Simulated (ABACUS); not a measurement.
# BaO (Fm-3m) in ABACUS: a series of runs, part 2 of 2

ABACUS 3.10.1.

## (3) Single point, PBE

Contents of run_abacus.py:

```python
"""ABACUS run from a structure file: ASE reads it, the script writes STRU, KPT and INPUT."""
import re
import subprocess
import spglib
from ase import Atoms
from ase.io import read
from ase.units import Bohr

atoms = read("BaO.cif")
cell, frac, numbers = spglib.standardize_cell((atoms.cell[:], atoms.get_scaled_positions(), atoms.numbers), to_primitive=True, symprec=1e-4)
atoms = Atoms(numbers=numbers, cell=cell, scaled_positions=frac, pbc=True)  # the primitive cell
atoms = atoms[(-atoms.numbers).argsort(kind="stable")]  # ABACUS lists atoms element by element
pseudo = {'Ba': 'Ba.upf', 'O': 'O.upf'}
orbital = {'Ba': 'Ba_confined-atom_9au_3s2p2d.orb', 'O': 'O_confined-atom_6au_2s2p1d.orb'}
magmoms = None
kmesh = [6, 6, 6]
params = {
    'suffix': 'BaO',
    'calculation': 'scf',
    'basis_type': 'lcao',
    'pseudo_dir': './',
    'orbital_dir': './',
    'symmetry': 1,
    'dft_functional': 'pbe',
    'ecutwfc': 100,
    'pseudo_rcut': 7,
    'nspin': 1,
    'nbands': 12,
    'ks_solver': 'genelpa',
    'smearing_method': 'fd',
    'smearing_sigma': 0.00367493,
    'scf_thr': 1e-07,
    'scf_nmax': 100,
    'mixing_type': 'broyden',
    'mixing_beta': 0.7,
    'cal_force': 1,
    'cal_stress': 1,
    'out_mul': 1,
}

symbols = atoms.get_chemical_symbols()
elements = list(dict.fromkeys(symbols))
lines = ["ATOMIC_SPECIES"] + [f"{e} {atoms.get_masses()[symbols.index(e)]:.4f} {pseudo[e]}" for e in elements]
if orbital:
    lines += ["", "NUMERICAL_ORBITAL"] + [orbital[e] for e in elements]
lines += ["", "LATTICE_CONSTANT", f"{1 / Bohr:.10f}", "", "LATTICE_VECTORS"]
lines += [" ".join(f"{x:.10f}" for x in v) for v in atoms.cell]
lines += ["", "ATOMIC_POSITIONS", "Direct"]
for e in elements:
    lines += ["", e, "0.0", str(symbols.count(e))]
    for i, p in enumerate(atoms.get_scaled_positions(wrap=False)):
        if symbols[i] == e:
            mag = "" if magmoms is None else " mag " + " ".join(str(x) for x in (magmoms[i] if isinstance(magmoms[i], list) else [magmoms[i]]))
            lines.append(" ".join(f"{x:.10f}" for x in p) + " 1 1 1" + mag)
open("STRU", "w").write("\n".join(lines) + "\n")
open("KPT", "w").write("K_POINTS\n0\nGamma\n%d %d %d 0 0 0\n" % tuple(kmesh))
open("INPUT", "w").write("INPUT_PARAMETERS\n" + "".join(f"{k:<20s}{v}\n" for k, v in params.items()))

done = subprocess.run(['mpirun', '-np', '4', 'abacus'])
if done.returncode:
    raise SystemExit(done.returncode)
log = open("OUT.BaO/running_scf.log").read()
print("final energy (eV):", re.findall(r"FINAL_ETOT_IS (\S+)", log))
```

BaO.cif is that of step 2.

Potentials or basis: PseudoDojo NC SR 0.4.1 PBE standard, DZP LCAO (the cutoffs set its grid).

The run is started by

```console
$ OMP_NUM_THREADS=1 python run_abacus.py > log
```

running log:

```text
ABACUS v3.10.1

               Atomic-orbital Based Ab-initio Computation at UStc

 ------------------------------------------------------------------------------------

 READING GENERAL INFORMATION
                           global_out_dir = OUT.BaO/
                           global_in_card = INPUT
                               pseudo_dir = ./
                              orbital_dir = ./
                                    DSIZE = 4
                                    GSIZE = 1

 READING UNITCELL INFORMATION
                                    ntype = 2
                  lattice constant (Bohr) = 1.88973
              lattice constant (Angstrom) = 1

 READING ATOM TYPE 1
                               atom label = Ba
                      L=0, number of zeta = 3
                      L=1, number of zeta = 2
                      L=2, number of zeta = 2
             number of atom for this type = 1

 READING ATOM TYPE 2
                               atom label = O
                      L=0, number of zeta = 2
                      L=1, number of zeta = 2
                      L=2, number of zeta = 1
             number of atom for this type = 1

                        TOTAL ATOM NUMBER = 2
DIRECT COORDINATES
    atom                   x                   y                   z     mag                  vx                  vy                  vz
taud_Ba1            0.0000000000        0.0000000000        0.0000000000  0.0000        0.0000000000        0.0000000000        0.0000000000
taud_O1            0.5000000000        0.5000000000        0.5000000000  0.0000        0.0000000000        0.0000000000        0.0000000000

                          Volume (Bohr^3) = 280.689
                             Volume (A^3) = 41.5937

 Lattice vectors: (Cartesian coordinate: in unit of a_0)
                   +0               +2.75               +2.75
                +2.75                  +0               +2.75
                +2.75               +2.75                  +0
 Reciprocal vectors: (Cartesian coordinate: in unit of 2 pi/a_0)
            -0.181818           +0.181818           +0.181818
            +0.181818           -0.181818           +0.181818
            +0.181818           +0.181818           -0.181818
 The esolver type has been set to : ksdft_lcao

                PAO radial cut off (Bohr) = 7

 Read in pseudopotential file is Ba.upf
                     pseudopotential type = NC
          exchange-correlation functional = PBE
                 nonlocal core correction = 1
                        valence electrons = 10
                                     lmax = 2
                           number of zeta = 3
                     number of projectors = 6
                           L of projector = 0
                           L of projector = 0
                           L of projector = 1
                           L of projector = 1
                           L of projector = 2
                           L of projector = 2
[... 170 lines left out ...]
         searching radius unit is (Bohr)) = 1.89
                         PeriodicBoundary = 1
                        Radius(unit:lat0) = 11.8
                                   glayer = [ 5, 5, 5 ]
                             glayer_minus = [ 4, 4, 4 ]

Find the coordinate range of the input atom(unit:lat0).
                                  min_tau = [ -22, -22, -22 ]
                                  max_tau = [ 24.8, 24.8, 24.8 ]
                                BoxNumber = [ 9, 9, 9 ]

 SETUP EXTENDED REAL SPACE GRID FOR GRID INTEGRATION
                          real space grid = [ 48, 48, 48 ]
                 big cell numbers in grid = [ 12, 12, 12 ]
             meshcell numbers in big cell = [ 4, 4, 4 ]
                        extended fft grid = [ 18, 18, 18 ]
                dimension of extened grid = [ 49, 49, 49 ]
                            UnitCellTotal = 125
              Atom number in sub-FFT-grid = 2
    Local orbitals number in sub-FFT-grid = 32
                                ParaV.nnr = 19440
                                 init_chg = atomic

 LCAO ALGORITHM --------------- ION=   1  ELEC=   1--------------------------------

 Density error is 0.152243880269
----------------------------------------------------------
     Energy           Rydberg                 eV
----------------------------------------------------------
 E_KohnSham     -89.0827890683       -1212.0335250610
 E_Harris       -85.4935464108       -1163.1993734142
 E_Fermi        0.7249993091         9.8641216500
----------------------------------------------------------
[... 91 lines left out ...]
 Density error is 6.45303140405e-08
----------------------------------------------------------
     Energy           Rydberg                 eV
----------------------------------------------------------
 E_KohnSham     -89.4417608835       -1216.9175871697
 E_KS(sigma->0) -89.4417608835       -1216.9175871693
 E_Harris       -89.4417592041       -1216.9175643194
 E_band         -0.6438332557        -8.7598008394
 E_one_elec     -9.3270268251        -126.9007102196
 E_Hartree      14.3369631964        195.0643914879
 E_xc           -21.8765641359       -297.6459249103
 E_Ewald        -72.5751331190       -987.4353435270
 E_entropy(-TS) -0.0000000001        -0.0000000007
 E_descf        0.0000000000         0.0000000000
 E_exx          0.0000000000         0.0000000000
 E_Fermi        0.7331423484         9.9749133832
----------------------------------------------------------

 charge density convergence is achieved
 final etot is -1216.9175872 eV
 EFERMI = 9.9749133832 eV

 STATE ENERGY(eV) AND OCCUPATIONS    NSPIN == 1
 1/16 kpoint (Cartesian) = 0.0000 0.0000 0.0000 (1171 pws)
       1       -16.9337     0.00925926
       2       -5.99682     0.00925926
       3       -1.39075     0.00925926
       4       -1.39075     0.00925926
       5       -1.39075     0.00925926
       6        8.69859     0.00925926
       7        8.69859     0.00925926
       8        8.69859     0.00925926
       9        12.6306    7.93577e-26
      10        13.6726    7.05914e-35
      11        13.6726    7.05914e-35
      12        13.6726    7.05914e-35
[... 57 lines left out ...]
 6/16 kpoint (Cartesian) = 0.030303 0.030303 0.090909 (1181 pws)
       1       -16.7316       0.222222
       2       -6.43830       0.222222
       3       -1.68284       0.222222
       4       -1.66411       0.222222
       5       -1.63769       0.222222
       6        7.53422       0.222222
       7        8.22551       0.222222
       8        8.34821       0.222222
       9        12.5668    6.82474e-24
      10        14.9237    2.30391e-44
      11        16.0320    5.44134e-54
      12        16.0495    3.83388e-54

[... levels at 10 further k points ...]

 correction force for each atom along direction 1 is 5.31006e-15
 correction force for each atom along direction 2 is -1.23300e-14
 correction force for each atom along direction 3 is -4.68564e-15
------------------------------------------------------------------------------------------
 TOTAL-FORCE (eV/Angstrom)
------------------------------------------------------------------------------------------
                       Ba1         0.0000000000         0.0000000000         0.0000000000
                        O1         0.0000000000         0.0000000000         0.0000000000
------------------------------------------------------------------------------------------

----------------------------------------------------------------
 TOTAL-STRESS (KBAR)
----------------------------------------------------------------
        54.1967970009         0.0000000000        -0.0000000000
         0.0000000000        54.1967970009         0.0000000000
        -0.0000000000         0.0000000000        54.1967970009
----------------------------------------------------------------
 TOTAL-PRESSURE: 54.196797 KBAR

 --------------------------------------------
 !FINAL_ETOT_IS -1216.9175871696579634 eV
 --------------------------------------------
```

4 MPI ranks of Intel Xeon 6975P-C (Granite Rapids), shared host.

What came out:

```
Free energy            : -1216.9176 eV
Pressure               : 5.4 GPa
Band gap on the k mesh : 1.83 eV, direct
Mulliken charges       : Ba +1.02; O -1.02 e
```

Caveat: the atomic orbitals were generated for these runs and aren't a published set; Mulliken charges move with the basis; this release of the barium file is off; spin-orbit coupling is left out, which moves the levels of the heavy elements; the basis of atomic orbitals isn't converged, which shifts pressures, moduli and gaps.

## (4) Single point, PBE

run_abacus.py: that of step 3 with these lines changed.

```diff
@@ -13,3 +13,3 @@
 pseudo = {'Ba': 'Ba.upf', 'O': 'O.upf'}
-orbital = {'Ba': 'Ba_confined-atom_9au_3s2p2d.orb', 'O': 'O_confined-atom_6au_2s2p1d.orb'}
+orbital = {'Ba': 'Ba_confined-atom_9au_4s3p3d1f.orb', 'O': 'O_confined-atom_6au_3s3p2d1f.orb'}
 magmoms = None
```

BaO.cif is that of step 3.

Potentials or basis: PseudoDojo NC SR 0.4.1 PBE standard, TZDP LCAO (the cutoffs set its grid).

The run is started by

```console
$ OMP_NUM_THREADS=1 python run_abacus.py > log
```

Hardware: 4 MPI ranks of Intel Xeon 6975P-C (Granite Rapids), shared host.

Results (log left out):

- Free energy: -1217.1164 eV
- Pressure: 4.0 GPa
- Band gap on the k mesh: 1.93 eV, direct
- Mulliken charges: Ba +0.77; O -0.77 e

Levels at points of the mesh, in eV from the valence-band top:
| k point | band 5 | band 6 | band 7 | band 8 | band 9 | band 10 | band 11 | band 12 |
| --- | --- | --- | --- | --- | --- | --- | --- | --- |
| (0.00, 0.00, 0.00) | -10.38 | -0.44 | -0.44 | -0.44 | 3.66 | 4.70 | 4.70 | 4.70 |
| (0.50, 0.50, 0.50) | -10.50 | -2.07 | -1.57 | -1.57 | 4.97 | 7.23 | 7.23 | 8.18 |
| (0.50, 0.50, 0.00) | -10.99 | -0.21 | -0.21 | 0.00 | 1.93 | 6.09 | 9.01 | 9.41 |

Caveat: the atomic orbitals were generated for these runs and aren't a published set; Mulliken charges move with the basis; this release of the barium file is off; spin-orbit coupling is left out, which moves the levels of the heavy elements; the basis of atomic orbitals isn't converged, which shifts pressures, moduli and gaps. A k mesh can miss the band edges.

## (5) Single point, PBE

run_abacus.py: that of step 4 with these lines changed.

```diff
@@ -13,3 +13,3 @@
 pseudo = {'Ba': 'Ba.upf', 'O': 'O.upf'}
-orbital = {'Ba': 'Ba_confined-atom_9au_4s3p3d1f.orb', 'O': 'O_confined-atom_6au_3s3p2d1f.orb'}
+orbital = {}
 magmoms = None
@@ -19,8 +19,7 @@
     'calculation': 'scf',
-    'basis_type': 'lcao',
+    'basis_type': 'pw',
     'pseudo_dir': './',
-    'orbital_dir': './',
     'symmetry': 1,
     'dft_functional': 'pbe',
-    'ecutwfc': 100,
+    'ecutwfc': 84,
     'pseudo_rcut': 7,
@@ -28,6 +27,6 @@
     'nbands': 12,
-    'ks_solver': 'genelpa',
+    'ks_solver': 'dav',
     'smearing_method': 'fd',
     'smearing_sigma': 0.00367493,
-    'scf_thr': 1e-07,
+    'scf_thr': 1e-08,
     'scf_nmax': 100,
@@ -37,3 +36,3 @@
     'cal_stress': 1,
-    'out_mul': 1,
+    'kpar': 4,
 }
```

BaO.cif is that of step 4.

Potentials or basis: PseudoDojo NC SR 0.4.1 PBE standard, plane waves.

The run is started by

```console
$ OMP_NUM_THREADS=1 python run_abacus.py > log
```

4 MPI ranks of Intel Xeon 6975P-C (Granite Rapids), shared host.

Results (log left out):

- Free energy: -1217.1509 eV
- Pressure: 3.8 GPa
- Band gap on the k mesh: 1.94 eV, direct

Levels at points of the mesh, in eV from the valence-band top:
| k point | band 4 | band 5 | band 6 | band 7 | band 8 | band 9 | band 10 | band 11 |
| --- | --- | --- | --- | --- | --- | --- | --- | --- |
| (0.00, 0.00, 0.00) | -10.36 | -10.36 | -0.44 | -0.44 | -0.44 | 3.66 | 4.70 | 4.70 |
| (0.50, 0.50, 0.50) | -10.49 | -10.49 | -2.06 | -1.57 | -1.57 | 4.96 | 7.24 | 7.24 |
| (0.50, 0.50, 0.00) | -10.98 | -10.98 | -0.21 | -0.21 | 0.00 | 1.94 | 6.09 | 9.02 |

Caveat: this release of the barium file is off; spin-orbit coupling is left out, which moves the levels of the heavy elements. Expect the measured gap to be larger: semilocal functionals such as PBE lack the derivative discontinuity.

## (6) The runs side by side

```csv
potentials or basis,cutoff (eV),SCF threshold on the density,eigensolver,gap on the mesh (eV),pressure (GPa)
"PseudoDojo NC SR 0.4.1 PBE standard, DZP LCAO (the cutoffs set its grid)",1361,1e-07,genelpa,1.83,5.4
"PseudoDojo NC SR 0.4.1 PBE standard, TZDP LCAO (the cutoffs set its grid)",1361,1e-07,genelpa,1.93,4.0
"PseudoDojo NC SR 0.4.1 PBE standard, plane waves",1143,1e-08,dav,1.94,3.8
```

Alike in all rows: task single point; level PBE; no spin polarisation; cell as given; k mesh 6 × 6 × 6; smearing fermi-dirac 0.05 eV.

Caveats: this release of the barium file is off; spin-orbit coupling is left out, which moves the levels of the heavy elements; the atomic orbitals were generated for these runs and aren't a published set (some runs); the basis of atomic orbitals isn't converged, which shifts pressures, moduli and gaps (some runs).

Total energies depend on the potentials used, so only differences within one code and one set of settings carry meaning.
